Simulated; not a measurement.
**CaMg₂S₃O₁₂: do the settings matter for the field gradients?**

This input was run with an electronic-structure code:

```yaml
crystal:
  lattice:
    - [8.4695844748, 0.0, 0.0]
    - [-4.2347922374, 7.3348753147, 0.0]
    - [0.0, 0.0, 7.447176]
  atoms:
    - { symbol: Ca, position: [0.0, 0.0, 0.5] }
    - { symbol: Ca, position: [0.0, 0.0, 0.0] }
    - { symbol: Mg, position: [0.3333333333, 0.6666666667, 0.452839] }
    - { symbol: Mg, position: [0.6666666667, 0.3333333333, 0.547161] }
    - { symbol: Mg, position: [0.6666666667, 0.3333333333, 0.952839] }
    - { symbol: Mg, position: [0.3333333333, 0.6666666667, 0.047161] }
    - { symbol: S, position: [0.670064, 0.636565, 0.25] }
    - { symbol: S, position: [0.636565, 0.966501, 0.75] }
    - { symbol: S, position: [0.966501, 0.329936, 0.25] }
    - { symbol: S, position: [0.033499, 0.670064, 0.75] }
    - { symbol: S, position: [0.329936, 0.363435, 0.75] }
    - { symbol: S, position: [0.363435, 0.033499, 0.25] }
    - { symbol: O, position: [0.480223, 0.607831, 0.25] }
    - { symbol: O, position: [0.963337, 0.80056, 0.75] }
    - { symbol: O, position: [0.142345, 0.700818, 0.585802] }
    - { symbol: O, position: [0.162777, 0.963337, 0.25] }
    - { symbol: O, position: [0.127608, 0.519777, 0.25] }
    - { symbol: O, position: [0.392169, 0.872392, 0.25] }
    - { symbol: O, position: [0.299182, 0.441527, 0.585802] }
    - { symbol: O, position: [0.700818, 0.558473, 0.085802] }
    - { symbol: O, position: [0.441527, 0.142345, 0.085802] }
    - { symbol: O, position: [0.519777, 0.392169, 0.75] }
    - { symbol: O, position: [0.19944, 0.162777, 0.75] }
    - { symbol: O, position: [0.80056, 0.837223, 0.25] }
    - { symbol: O, position: [0.837223, 0.036663, 0.75] }
    - { symbol: O, position: [0.441527, 0.142345, 0.414198] }
    - { symbol: O, position: [0.700818, 0.558473, 0.414198] }
    - { symbol: O, position: [0.607831, 0.127608, 0.75] }
    - { symbol: O, position: [0.558473, 0.857655, 0.585802] }
    - { symbol: O, position: [0.142345, 0.700818, 0.914198] }
    - { symbol: O, position: [0.872392, 0.480223, 0.75] }
    - { symbol: O, position: [0.299182, 0.441527, 0.914198] }
    - { symbol: O, position: [0.558473, 0.857655, 0.914198] }
    - { symbol: O, position: [0.036663, 0.19944, 0.25] }
    - { symbol: O, position: [0.857655, 0.299182, 0.085802] }
    - { symbol: O, position: [0.857655, 0.299182, 0.414198] }
kpoints:
  mp_grid: { grid: [3, 3, 3] }
scf:
  occupations: { method: fermi_dirac, width: 0.02 }
hamiltonian:
  xc: pbe
  pseudopotentials: { kind: paw }
output:
  forces: true
  stress: true
  populations: true
  efg:
    quadrupole_moments_barn: { Ca: -0.0408, Mg: 0.1994, S: -0.0694, O: -0.02558 }
    contact_densities: true
  write_density: true
  write_potential: true
  elf: true
  volumetric_format: npy
total_charge: 1
```

```sh
dft run input.yaml --threads 1 --pin off --max-ram 2560MiB --backend cpu --events-out ev --progress --plain --runs-dir out
```

It converged. Of its output the block on the nuclei alone is shown, without the SCF iterations, energies, forces and stress (one atom of each set):

```
--- PAW observables at the nuclei: V_zz in 10²¹ V/m², potentials from the cell's mean, atoms counted from 1 ---
  atom   1  Ca V_zz =    -4.639429   η = 0.0000   by run symmetry: allowed   C_q = +4.5770 MHz
            electrostatic potential = -2211.718686 V   contact ρ = 41251.946002 e/Å³
  atom   3  Mg V_zz =    +0.080325   η = 0.0000   by run symmetry: allowed   C_q = +0.3873 MHz
            electrostatic potential = -1099.867895 V   contact ρ = 7795.029506 e/Å³
  atom   7  S  V_zz =    -0.832849   η = 0.6249   by run symmetry: allowed   C_q = +1.3976 MHz
            electrostatic potential = -1623.775817 V   contact ρ = 19754.093435 e/Å³
  atom  13  O  V_zz =   +13.634347   η = 0.1782   by run symmetry: allowed   C_q = -8.4331 MHz
            electrostatic potential = -619.080359 V   contact ρ = 2156.868970 e/Å³
  atom  14  O  V_zz =   +12.878072   η = 0.1024   by run symmetry: allowed   C_q = -7.9654 MHz
            electrostatic potential = -619.298724 V   contact ρ = 2157.720026 e/Å³
  atom  15  O  V_zz =   +13.257129   η = 0.0857   by run symmetry: allowed   C_q = -8.1998 MHz
            electrostatic potential = -619.260443 V   contact ρ = 2157.123364 e/Å³
```

Question: Can these gradients be trusted, and how do they compare with a run on standard settings?

Answer: Only as results of these settings. Against the standard input the change is `total_charge`: not typed → 1. A site carries the number of its first atom; V_zz in 10²¹ V/m².

```json
{"site": "Ca", "V_zz standard": "-4.83", "η standard": "0.00", "V_zz here": "-4.64", "η here": "0.00"}
{"site": "Mg", "V_zz standard": "0.060", "η standard": "0.00", "V_zz here": "0.080", "η here": "0.00"}
{"site": "S", "V_zz standard": "-0.83", "η standard": "0.58", "V_zz here": "-0.83", "η here": "0.62"}
{"site": "O13", "V_zz standard": "14.25", "η standard": "0.19", "V_zz here": "13.63", "η here": "0.18"}
{"site": "O14", "V_zz standard": "13.40", "η standard": "0.20", "V_zz here": "12.88", "η here": "0.10"}
{"site": "O15", "V_zz standard": "13.83", "η standard": "0.10", "V_zz here": "13.26", "η here": "0.09"}
```

The largest change of V_zz is on O13, from 14.25 to 13.63. In per cent, |V_zz| changes by -4 on Ca, -4 on O (all sites that start above 2). The changed cell holds a charge of +1 on a uniform background, so it isn't the neutral crystal. It has an odd number of electrons and no spin polarisation, so the extra carrier is shared by both spins and spread out, where a real one carries spin and can localise. The gap no longer holds the Fermi energy in the changed run, so its gradients also hang on the k-mesh and the smearing. SCF iterations: 8 and 11.

On the reference run: The largest force is 0.3 eV/Å, so the atoms aren't at the calculated equilibrium and relaxing them would move these values.

Cost: two timed runs behind this (inputs of 36 atoms) took 58 s of wall time each, on one thread of Intel Xeon Platinum 8259CL (Skylake/Cascade Lake). The hosts were shared, and the program was a development build.
